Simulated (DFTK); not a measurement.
# AlPt (Pm-3m) in DFTK: equation of state

Aim: energy against volume of AlPt in PBE, for its equilibrium volume and stiffness.

Program: DFTK 0.8.2. These are calculated values, not measurements. Logs are shortened: lines on timing, memory, paths and dates and some standing lists are left out, and cuts for length are marked.

**1. The crystal as given**

It takes space group Pm-3m (No. 221, cubic). The conventional cell has a = 3.092 Å, b = 3.092 Å, c = 3.092 Å, α = 90.00°, β = 90.00°, γ = 90.00°. Pt (site symmetry m-3m) has 8 Al at 2.68 Å as nearest neighbours. Al (site symmetry m-3m) has 8 Pt at 2.68 Å as nearest neighbours.

Measurements of this composition are mostly on another form, of space group No. 198.

**2. Equation of state, PBE**

run.jl

```julia
using DFTK
using PseudoPotentialData
using Unitful, UnitfulAtomic
using LinearAlgebra, Printf
include("save.jl")
disable_threading()

# lattice vectors are the columns
lattice = austrip(1u"Å") * [      3.091546            0.0            0.0;
                      0.0       3.091546            0.0;
                      0.0            0.0       3.091546]
symbols   = [:Pt, :Al]
positions = [[0.5, 0.5, 0.5],
             [0.0, 0.0, 0.0]]
pseudopotentials = PseudoFamily("dojo.nc.sr.pbe.v0_4_1.standard.upf")
elements = Dict(s => ElementPsp(s, pseudopotentials) for s in unique(symbols))
atoms    = [elements[s] for s in symbols]

build_model(lattice, positions; symmetries=true) =
    model_DFT(lattice, atoms, positions;
              functionals=PBE(),
              temperature=austrip(0.05u"eV"),
              smearing=Smearing.FermiDirac(),
              symmetries)
Ecut  = 42.0  # hartree
kgrid = [9, 9, 9]
tol   = 1e-6
to_GPa = ustrip(uconvert(u"GPa", 1u"hartree/bohr^3"))

results["points"] = []
for scale in [0.94, 0.96, 0.98, 1.0, 1.02, 1.04, 1.06]
    println("\n=== scale = ", scale)
    model = build_model(cbrt(scale) * lattice, positions)
    basis = PlaneWaveBasis(model; Ecut, kgrid)
    t0 = time()
    scfres = self_consistent_field(basis;
                                   tol,
                                   nbandsalg=AdaptiveBands(model; n_bands_converge=15))
    seconds = time() - t0
    @printf "SCF: %d iterations, %.1f s\n" scfres.n_iter seconds
    forces = compute_forces_cart(scfres)
    stress = compute_stresses_cart(scfres)
    @printf "V = %.5f Å^3  F = %.8f Ha  max force = %.5f eV/Å  p = %.4f GPa\n" ustrip(auconvert(u"Å^3", model.unit_cell_volume)) scfres.energies.total ustrip(auconvert(u"eV/Å", maximum(norm, forces))) (-tr(stress) / 3 * to_GPa)
    push!(results["points"], save_scf!(scfres; forces, stress, d=Dict{String,Any}("seconds" => seconds, "n_matvec" => get(scfres, :n_matvec, 0))))
end

# third-order Birch-Murnaghan fit in x = V^(-2/3)
V = [0.94, 0.96, 0.98, 1.0, 1.02, 1.04, 1.06] * abs(det(lattice))
E = [p["total"] for p in results["points"]]
x = V .^ (-2 / 3)
c = [x .^ 0 x x .^ 2 x .^ 3] \ E
Δ = c[3]^2 - 3c[2] * c[4]
if Δ > 0
    x0 = (-c[3] + sqrt(Δ)) / 3c[4]
    B0 = 4 / 9 * x0^(7 / 2) * (2c[3] + 6c[4] * x0)
    @printf "V0 = %.4f Å^3  B0 = %.2f GPa\n" ustrip(auconvert(u"Å^3", x0^(-3 / 2))) B0 * to_GPa
end
```

Potentials or basis: dojo.nc.sr.pbe.v0_4_1.standard.upf (PBE).

Started as:

```
$ julia --threads=1 run.jl  # save.jl only writes the numbers to a file and isn't shown; printed stress counts tension as positive; times include loading and compiling
```

Log:

```text
=== scale = 0.94
n     Energy            log10(ΔE)   log10(Δρ)   Diag   Δtime
---   ---------------   ---------   ---------   ----   ------
  1   -132.8966412415                   -0.66    4.6    7.35s
  2   -132.9724614212       -1.12       -1.30    1.7    4.70s
  3   -132.9755602717       -2.51       -2.01    2.4    4.21s
  4   -132.9755880029       -4.56       -2.71    1.5    3.86s
  5   -132.9755933319       -5.27       -3.33    2.6    5.19s
  6   -132.9755936029       -6.57       -4.40    2.2    5.50s
  7   -132.9755936068       -8.42       -4.98    3.6    7.28s
  8   -132.9755936068      -10.28       -5.58    2.0    4.33s
  9   -132.9755936068      -11.14       -6.22    2.3    5.00s
SCF: 9 iterations, 47.9 s
V = 27.77506 Å^3  F = -132.97559361 Ha  max force = 0.00000 eV/Å  p = 12.5647 GPa

=== scale = 0.96
n     Energy            log10(ΔE)   log10(Δρ)   Diag   Δtime
---   ---------------   ---------   ---------   ----   ------
  1   -132.8971516785                   -0.66    4.5    6.44s
[... 43 further cycles ...]
  9   -132.9768160781      -11.55       -6.38    3.0    6.28s
SCF: 9 iterations, 55.1 s
V = 30.72985 Å^3  F = -132.97681608 Ha  max force = 0.00000 eV/Å  p = -7.1153 GPa

=== scale = 1.06
n     Energy            log10(ΔE)   log10(Δρ)   Diag   Δtime
---   ---------------   ---------   ---------   ----   ------
  1   -132.8926147619                   -0.67    4.6    7.46s
  2   -132.9706098964       -1.11       -1.21    1.6    5.69s
  3   -132.9756169462       -2.30       -2.05    2.3    8.72s
  4   -132.9756582039       -4.38       -2.61    1.7    5.57s
  5   -132.9756644399       -5.21       -3.12    2.3    6.34s
  6   -132.9756651402       -6.15       -4.20    1.9    6.29s
  7   -132.9756651540       -7.86       -4.89    3.3    7.82s
  8   -132.9756651541      -10.08       -5.70    2.3    6.04s
  9   -132.9756651541      -11.44       -6.34    3.0    7.01s
SCF: 9 iterations, 62.6 s
V = 31.32081 Å^3  F = -132.97566515 Ha  max force = 0.00000 eV/Å  p = -9.8532 GPa
V0 = 29.4596 Å^3  B0 = 185.83 GPa
```

It took 16 min on 1 thread of Intel Xeon Platinum 8259CL at 2.50GHz (Skylake/Cascade Lake), shared host; peak memory 1.8 GiB.

What came out:

- Equilibrium volume: 14.73 Å³/atom
- Bulk modulus: 186 GPa
- Pressure derivative of the bulk modulus: 4.8

Energy against volume, from the lowest point:
| volume (Å³/atom) | energy (meV/atom) |
| --- | --- |
| 13.888 | 31.21 |
| 14.183 | 12.59 |
| 14.478 | 2.50 |
| 14.774 | 0.00 |
| 15.069 | 4.27 |
| 15.365 | 14.57 |
| 15.660 | 30.23 |

The run has no spin-orbit coupling, so splittings on Pt are missing.

**3. Single point, PBE, 13.89 Å³/atom (volume scaled by 0.94)**

run.jl is that of step 2.

Potentials or basis: dojo.nc.sr.pbe.v0_4_1.standard.upf (PBE).

Started as:

```
$ julia --threads=1 run.jl  # one pass of the loop, scale = 0.94; save.jl only writes the numbers to a file and isn't shown; printed stress counts tension as positive; times include loading and compiling
```

Wall time 48 s (1 thread of Intel Xeon Platinum 8259CL at 2.50GHz (Skylake/Cascade Lake), shared host).

The run converged. Its results:

```
Free energy            : -3618.4502 eV
Pressure               : 12.6 GPa
Band gap on the k mesh : none (metal or under the smearing width)
```

**4. Single point, PBE, 14.18 Å³/atom (volume scaled by 0.96)**

run.jl is that of step 3.

Started as:

```
$ julia --threads=1 run.jl  # one pass of the loop, scale = 0.96; save.jl only writes the numbers to a file and isn't shown; printed stress counts tension as positive; times include loading and compiling
```

It took 45 s on 1 thread of Intel Xeon Platinum 8259CL at 2.50GHz (Skylake/Cascade Lake), shared host.

Results (log left out):

| Quantity | Value |
| --- | --- |
| Free energy | -3618.4875 eV |
| Pressure | 7.7 GPa |
| Band gap on the k mesh | none (metal or under the smearing width) |

**5. Single point, PBE, 14.48 Å³/atom (volume scaled by 0.98)**

run.jl is that of step 4.

Started as:

```
$ julia --threads=1 run.jl  # one pass of the loop, scale = 0.98; save.jl only writes the numbers to a file and isn't shown; printed stress counts tension as positive; times include loading and compiling
```

It took 45 s on 1 thread of Intel Xeon Platinum 8259CL at 2.50GHz (Skylake/Cascade Lake), shared host.

Results (log left out):

```yaml
Free_energy: -3618.5077 eV
Pressure: 3.3 GPa
Band_gap_on_the_k_mesh: none (metal or under the smearing width)
```

**6. Single point, PBE, 14.77 Å³/atom**

run.jl is that of step 5.

Potentials or basis: dojo.nc.sr.pbe.v0_4_1.standard.upf (PBE).

Started as:

```
$ julia --threads=1 run.jl  # one pass of the loop, scale = 1.0; save.jl only writes the numbers to a file and isn't shown; printed stress counts tension as positive; times include loading and compiling
```

Wall time 60 s (1 thread of Intel Xeon Platinum 8259CL at 2.50GHz (Skylake/Cascade Lake), shared host).

The run converged. Its results:

- Free energy: -3618.5126 eV
- Pressure: -0.6 GPa
- Band gap on the k mesh: none (metal or under the smearing width)

**7. Single point, PBE, 15.07 Å³/atom (volume scaled by 1.02)**

run.jl is that of step 6.

Potentials or basis: dojo.nc.sr.pbe.v0_4_1.standard.upf (PBE).

Started as:

```
$ julia --threads=1 run.jl  # one pass of the loop, scale = 1.02; save.jl only writes the numbers to a file and isn't shown; printed stress counts tension as positive; times include loading and compiling
```

Run time: 56 s. Hardware: 1 thread of Intel Xeon Platinum 8259CL at 2.50GHz (Skylake/Cascade Lake), shared host.

What came out:

```yaml
Free_energy: -3618.5041 eV
Pressure: -4.0 GPa
Band_gap_on_the_k_mesh: none (metal or under the smearing width)
```

**8. Single point, PBE, 15.36 Å³/atom (volume scaled by 1.04)**

run.jl is that of step 7.

Started as:

```
$ julia --threads=1 run.jl  # one pass of the loop, scale = 1.04; save.jl only writes the numbers to a file and isn't shown; printed stress counts tension as positive; times include loading and compiling
```

Run time: 55 s. Hardware: 1 thread of Intel Xeon Platinum 8259CL at 2.50GHz (Skylake/Cascade Lake), shared host.

Results (log left out):

| Item | Value |
| --- | --- |
| Free energy | -3618.4835 eV |
| Pressure | -7.1 GPa |
| Band gap on the k mesh | none (metal or under the smearing width) |

**9. Single point, PBE, 15.66 Å³/atom (volume scaled by 1.06)**

run.jl is that of step 8.

Potentials or basis: dojo.nc.sr.pbe.v0_4_1.standard.upf (PBE).

Started as:

```
$ julia --threads=1 run.jl  # one pass of the loop, scale = 1.06; save.jl only writes the numbers to a file and isn't shown; printed stress counts tension as positive; times include loading and compiling
```

Run time: 63 s. Hardware: 1 thread of Intel Xeon Platinum 8259CL at 2.50GHz (Skylake/Cascade Lake), shared host.

The run converged. Its results:

| Quantity | Value |
| --- | --- |
| Free energy | -3618.4522 eV |
| Pressure | -9.9 GPa |
| Band gap on the k mesh | none (metal or under the smearing width) |
